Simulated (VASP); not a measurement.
# TiO (P6_3/mmc) in VASP: reference runs

Aim: a first look at TiO with PBEsol, on the cell as given and on a disturbed one.

Everything below comes from runs of VASP 6.6.1. Logs are shortened: lines on timing, memory, paths and dates and some standing lists are left out, and cuts for length are marked.

## 1. The crystal as given

The structure is hexagonal, space group P6_3/mmc (No. 194). Conventional cell: a = 2.852 Å, b = 2.852 Å, c = 5.568 Å, α = 90.00°, β = 90.00°, γ = 120.00°. Around Ti (site symmetry -6m2) lie 6 O at 2.16 Å. O (site symmetry -3m) has 6 Ti at 2.16 Å as nearest neighbours.

The cell comes from a database or a generator and needn't be the stable form of this composition.

## 2. Single point, PBEsol

The input, INCAR:

```
PREC = Accurate
ENCUT = 520
EDIFF = 1E-7
ISMEAR = -1
SIGMA = 0.05
LREAL = False
LASPH = True
NELM = 60
ALGO = Normal
ISIF = 2
LWAVE = False
LCHARG = True
GGA = PS
LELF = True
LVHAR = True
NBANDS = 26
```

The input, KPOINTS:

```
Automatic mesh
0
Gamma
  11 11 5
```

The input, POSCAR:

```
TiO
1.0
    2.8516080131      0.0000000000      0.0000000000
   -1.4258040066      2.4695649810      0.0000000000
    0.0000000000      0.0000000000      5.5675030000
Ti O
2 2
Direct
    0.6666666667      0.3333333333      0.7500000000
    0.3333333333      0.6666666667      0.2500000000
    0.0000000000      0.0000000000      0.5000000000
    0.0000000000      0.0000000000      0.0000000000
```

Potentials or basis: VASP PAW PBE potentials, release 64 (Ti_sv, O).

Launch:

```sh
$ cat potpaw_PBE.64/Ti_sv/POTCAR potpaw_PBE.64/O/POTCAR > POTCAR
$ mpirun -np 1 vasp_std > vasp.out
```

OUTCAR:

```text
PREC = Accurate
   ENCUT = 520
   EDIFF = 1E-7
   ISMEAR = -1
   LREAL = False
   LASPH = True
   NELM = 60
   ISIF = 2
   GGA = PS

 ion  position               nearest neighbor table
   1  0.667  0.333  0.750-   3 2.16   4 2.16   3 2.16   4 2.16   3 2.16   4 2.16
   2  0.333  0.667  0.250-   3 2.16   4 2.16   3 2.16   4 2.16   3 2.16   4 2.16
   3  0.000  0.000  0.500-   1 2.16   2 2.16   1 2.16   2 2.16   1 2.16   2 2.16
   4  0.000  0.000  0.000-   1 2.16   2 2.16   1 2.16   2 2.16   1 2.16   2 2.16

  LATTYP: Found a hexagonal cell.
 ALAT       =     2.8516080131
 C/A-ratio  =     1.9524082463

  Lattice vectors:

 A1 = (   2.8516080131,   0.0000000000,   0.0000000000)
 A2 = (  -1.4258040066,   2.4695649810,   0.0000000000)
 A3 = (   0.0000000000,   0.0000000000,   5.5675030000)

Analysis of symmetry for initial positions (statically):
=====================================================================
 Subroutine PRICEL returns:
 Original cell was already a primitive cell.

 Routine SETGRP: Setting up the symmetry group for a
 hexagonal supercell.

 Subroutine GETGRP returns: Found 24 space group operations
 (whereof 12 operations were pure point group operations)
 out of a pool of 24 trial point group operations.

The static configuration has the point symmetry D_3d.
 The point group associated with its full space group is D_6h.

Analysis of symmetry for dynamics (positions and initial velocities):
=====================================================================
 Subroutine PRICEL returns:
 Original cell was already a primitive cell.

 Routine SETGRP: Setting up the symmetry group for a
 hexagonal supercell.

 Subroutine GETGRP returns: Found 24 space group operations
 (whereof 12 operations were pure point group operations)
 out of a pool of 24 trial point group operations.

The dynamic configuration has the point symmetry D_3d.
 The point group associated with its full space group is D_6h.

 Subroutine INISYM returns: Found 24 space group operations
 (whereof 12 operations are pure point group operations),
 and found     1 'primitive' translations

----------------------------------------------------------------------------------------

                                     Primitive cell

  volume of cell :      39.2076

  direct lattice vectors                    reciprocal lattice vectors
     2.851608013  0.000000000  0.000000000     0.350679334  0.202464808  0.000000000
    -1.425804007  2.469564981  0.000000000     0.000000000  0.404929616  0.000000000
     0.000000000  0.000000000  5.567503000     0.000000000  0.000000000  0.179613733

[... 90 lines left out ...]
   NSW    =      0    number of steps for IOM
   IBRION =     -1    ionic relax: 0-MD 1-quasi-New 2-CG
   NFREE  =      0    steps in history (QN), initial steepest desc. (CG)
   ISIF   =      2    stress and relaxation
   ISYM   =      2    0-nonsym 1-usesym 2-fastsym
   POTIM  = 0.5000    time-step for ionic-motion
   TEBEG  =    0.0;   TEEND  =   0.0 temperature during run
   PSTRESS=    0.0 pullay stress
   NELECT =      36.0000    total number of electrons
   NUPDOWN=      -1.0000    fix difference up-down
   EMIN   =  10.00;   EMAX   =-10.00  energy-range for DOS
   EFERMI =   0.00;   METHOD = LEGACY
   ISMEAR =    -1;   SIGMA  =   0.05  broadening in eV -4-tet -1-fermi 0-gaus
   EFERMI_NEDOS =   21; number of points for ismear=-14 and -15
   IALGO  =     38    algorithm
   IMIX   =      4    mixing-type and parameters
     AMIX     =   0.40;   BMIX     =  1.00
     AMIX_MAG =   1.60;   BMIX_MAG =  1.00
  volume/ion in A,a.u.               =       9.80        66.15
  Fermi-wavevector in a.u.,A,eV,Ry     =   1.591178  3.006890 34.447873  2.531847
  Thomas-Fermi vector in A             =   2.689758
   LORBIT       =      0    0 simple, 1 ext, 2 COOP (PROOUT), +10 PAW based schemes
   GGA     = PS    functional components
   LHFCALC =     F    Hartree Fock is set to
   AEXX    =    0.0000 exact exchange contribution
   IVDW    =     0    specifies the selected vdW correction
   LEPSILON=     F    determine dielectric tensor
   LRPA    =     F    only Hartree local field effects (RPA)
 non-spin polarized calculation
  energy-cutoff  :      520.00
  volume of cell :       39.21
 maximum number of plane-waves:      1071
 NGX is ok and might be reduce to    24
   NGX = 11   NGY = 11   NGZ = 21

 number of electron      35.9999992 magnetization

 Free energy of the ion-electron system (eV)
  ---------------------------------------------------
  ext. energy  EPLUGINS =         0.00000000
  ---------------------------------------------------
  free energy    TOTEN  =       -37.35750763 eV

  energy without entropy =      -37.35060480  energy(sigma->0) =      -37.35405622

 E-fermi :  11.2248     XC(G=0): -13.0286

 val. band max:       11.1901594660   @ k =   0.4545   0.0909   0.0000
 cond. band min:      11.2514710853   @ k =   0.0000   0.0000   0.0000
 fundamental gap:      0.0613116193
 Fermi energy:        11.2248028116

 k-point     1 :       0.0000    0.0000    0.0000
  band No.  band energies     occupation
      1     -46.4130      2.00000
      2     -46.3684      2.00000
      3     -23.2704      2.00000
      4     -22.7870      2.00000
      5     -22.3730      2.00000
      6     -22.3730      2.00000
[... 685 lines left out ...]
     25      13.4829      0.00000
     26      14.0837      0.00000

 [... further k-points ...]

------------------------ aborting loop because EDIFF is reached ----------------------------------------

  FORCE on cell =-STRESS in cart. coord.  units (eV):
  Direction    XX          YY          ZZ          XY          YZ          ZX
  --------------------------------------------------------------------------------------
  -------------------------------------------------------------------------------------
  Total       -2.0547210     -2.0547210     -2.7495446      0.0000000      0.0000000      0.0000000
  in kB      -83.9639200    -83.9639200   -112.3571235      0.0000000      0.0000000      0.0000000
  external PRESSURE =     -93.4283211 kB  Pullay stress =       0.0000000 kB

 VOLUME and BASIS-vectors are now :
 -----------------------------------------------------------------------------
  energy-cutoff  :      520.00
  volume of cell :       39.21
      direct lattice vectors                 reciprocal lattice vectors
     2.851608013  0.000000000  0.000000000     0.350679334  0.202464808  0.000000000
    -1.425804007  2.469564981  0.000000000     0.000000000  0.404929616  0.000000000
     0.000000000  0.000000000  5.567503000     0.000000000  0.000000000  0.179613733

 POSITION                                       TOTAL-FORCE (eV/Angst)
 -----------------------------------------------------------------------------------
      1.42580      0.82319      4.17563         0.000000      0.000000      0.000000
     -0.00000      1.64638      1.39188        -0.000000      0.000000      0.000000
      0.00000      0.00000      2.78375         0.000000     -0.000000      0.000000
      0.00000      0.00000      0.00000         0.000000     -0.000000      0.000000
 -----------------------------------------------------------------------------------
    total drift:                               -0.000000      0.000000     -0.000000

  FREE ENERGIE OF THE ION-ELECTRON SYSTEM (eV)
  ---------------------------------------------------
  free  energy   TOTEN  =       -37.3575076296 eV

  energy  without entropy=      -37.3506048032  energy(sigma->0) =      -37.35405622
```

OSZICAR:

```text
N       E                     dE             d eps       ncg     rms          rms(c)
DAV:   1     0.444621542625E+03    0.44462E+03   -0.18376E+04  2496   0.174E+03
DAV:   2     0.138467007706E+02   -0.43077E+03   -0.41353E+03  2620   0.500E+02
DAV:   3    -0.390464666962E+02   -0.52893E+02   -0.51851E+02  3412   0.164E+02
DAV:   4    -0.432386827436E+02   -0.41922E+01   -0.41605E+01  3650   0.393E+01
DAV:   5    -0.433619728934E+02   -0.12329E+00   -0.12324E+00  3236   0.588E+00    0.207E+01
DAV:   6    -0.376193201253E+02    0.57427E+01   -0.31839E+01  3432   0.547E+01    0.680E+00
DAV:   7    -0.373968852858E+02    0.22243E+00   -0.28237E+00  3086   0.152E+01    0.526E+00
DAV:   8    -0.374188356390E+02   -0.21950E-01   -0.11363E+00  3014   0.792E+00    0.299E+00
DAV:   9    -0.373554498436E+02    0.63386E-01   -0.35436E-01  2682   0.452E+00    0.898E-01
DAV:  10    -0.373585127471E+02   -0.30629E-02   -0.16565E-02  3474   0.103E+00    0.358E-01
DAV:  11    -0.373575104272E+02    0.10023E-02   -0.55170E-03  2698   0.540E-01    0.543E-02
DAV:  12    -0.373575124589E+02   -0.20317E-05   -0.19292E-04  3294   0.115E-01    0.312E-02
DAV:  13    -0.373575079509E+02    0.45080E-05   -0.11989E-05  3118   0.238E-02    0.130E-02
DAV:  14    -0.373575075901E+02    0.36076E-06   -0.31161E-06  2806   0.135E-02    0.142E-03
DAV:  15    -0.373575076296E+02   -0.39503E-07   -0.10384E-07  1590   0.356E-03
   1 F= -.37357508E+02 E0= -.37354056E+02  d E =-.690283E-02
```

It took 28 s on 1 thread of Intel Xeon Platinum 8488C (Sapphire Rapids), shared host; peak memory 0.18 GiB.

What came out:

```yaml
Free_energy: -37.3575 eV
Pressure: -9.3 GPa
Band_gap_on_the_k_mesh: none (metal or under the smearing width)
```

Caveat: the PAW data sets were made with another functional, which shifts forces and pressure a little; semilocal functionals often make such compounds metallic where correlation or magnetic order opens a gap, which also shifts bond lengths.

## 3. Single point, PBEsol (atoms moved at random, drawn with an rms of 0.05 Å)

INCAR is that of step 2.

KPOINTS is that of step 2.

The input, POSCAR:

```
TiO
1.0
    2.8516080131      0.0000000000      0.0000000000
   -1.4258040066      2.4695649810      0.0000000000
    0.0000000000      0.0000000000      5.5675030000
Ti O
2 2
Direct
    0.6718930000      0.3179450000      0.7526640000
    0.3293050000      0.6589260000      0.2592690000
    0.0023760000      0.0032410000      0.4977840000
   -0.0043610000     -0.0149000000      0.0025760000
```

Potentials or basis: VASP PAW PBE potentials, release 64 (Ti_sv, O).

Launch:

```sh
$ cat potpaw_PBE.64/Ti_sv/POTCAR potpaw_PBE.64/O/POTCAR > POTCAR
$ mpirun -np 1 vasp_std > vasp.out
```

OUTCAR:

```text
PREC = Accurate
   ENCUT = 520
   EDIFF = 1E-7
   ISMEAR = -1
   LREAL = False
   LASPH = True
   NELM = 60
   ISIF = 2
   GGA = PS

 ion  position               nearest neighbor table
   1  0.672  0.318  0.753-   3 2.13   4 2.14   4 2.16   4 2.17   3 2.18   3 2.21
   2  0.329  0.659  0.259-   3 2.09   3 2.12   3 2.13   4 2.17   4 2.18   4 2.19
   3  0.002  0.003  0.498-   2 2.09   2 2.12   2 2.13   1 2.13   1 2.18   1 2.21
   4  0.996  0.985  0.003-   1 2.14   1 2.16   2 2.17   1 2.17   2 2.18   2 2.19

  LATTYP: Found a hexagonal cell.
[... 897 lines left out ...]
  --------------------------------------------------------------------------------------
  -------------------------------------------------------------------------------------
  Total       -1.9825748     -1.9001277     -2.6548000     -0.0030961     -0.0622320      0.0058151
  in kB      -81.0157411    -77.6466314   -108.4854899     -0.1265186     -2.5430442      0.2376261
  external PRESSURE =     -89.0492874 kB  Pullay stress =       0.0000000 kB

 VOLUME and BASIS-vectors are now :
 -----------------------------------------------------------------------------
  energy-cutoff  :      520.00
  volume of cell :       39.21
      direct lattice vectors                 reciprocal lattice vectors
     2.851608013  0.000000000  0.000000000     0.350679334  0.202464808  0.000000000
    -1.425804007  2.469564981  0.000000000     0.000000000  0.404929616  0.000000000
     0.000000000  0.000000000  5.567503000     0.000000000  0.000000000  0.179613733

 POSITION                                       TOTAL-FORCE (eV/Angst)
 -----------------------------------------------------------------------------------
      1.46265      0.78519      4.19046        -0.182847      0.117319      0.122311
     -0.00045      1.62726      1.44348         0.052197      0.055443     -0.875799
      0.00215      0.00800      2.77141         0.082091     -0.243966      0.577081
      1.43461      2.43277      0.01434         0.048560      0.071204      0.176407
 -----------------------------------------------------------------------------------
    total drift:                               -0.000105      0.000042     -0.000212

  FREE ENERGIE OF THE ION-ELECTRON SYSTEM (eV)
  ---------------------------------------------------
  free  energy   TOTEN  =       -37.3255719251 eV

  energy  without entropy=      -37.3188937051  energy(sigma->0) =      -37.32223282
```

stdout:

```text
POSCAR found type information on POSCAR TiO
 POSCAR found :  2 types and       4 ions
 scaLAPACK will be used
 -----------------------------------------------------------------------------
|                                                                             |
|                                                                             |
|     You enforced a specific xc type in the INCAR file but a different       |
|     I HOPE YOU KNOW WHAT YOU ARE DOING!                                     |
|                                                                             |
 -----------------------------------------------------------------------------

 LDA part: xc-table for (Slater+PW92), standard interpolation
 POSCAR, INCAR and KPOINTS ok, starting setup
 FFT: planning ... GRIDC
 FFT: planning ... GRID_SOFT
 FFT: planning ... GRID
 WAVECAR not read
 entering main loop
```

Run time: 2.8 min. Hardware: 1 thread of Intel Xeon Platinum 8488C (Sapphire Rapids), shared host; peak memory 0.36 GiB.

What came out:

```
Free energy            : -37.3256 eV
Pressure               : -8.9 GPa
Largest force          : 0.879 eV/Å
Band gap on the k mesh : none (metal or under the smearing width)
```

Forces in eV/Å, atoms in the order of the input:
```
Ti  -0.183  0.117  0.122
Ti   0.052  0.055 -0.876
O    0.082 -0.244  0.577
O    0.049  0.071  0.176
```

Caveat: the PAW data sets were made with another functional, which shifts forces and pressure a little; semilocal functionals often make such compounds metallic where correlation or magnetic order opens a gap, which also shifts bond lengths.
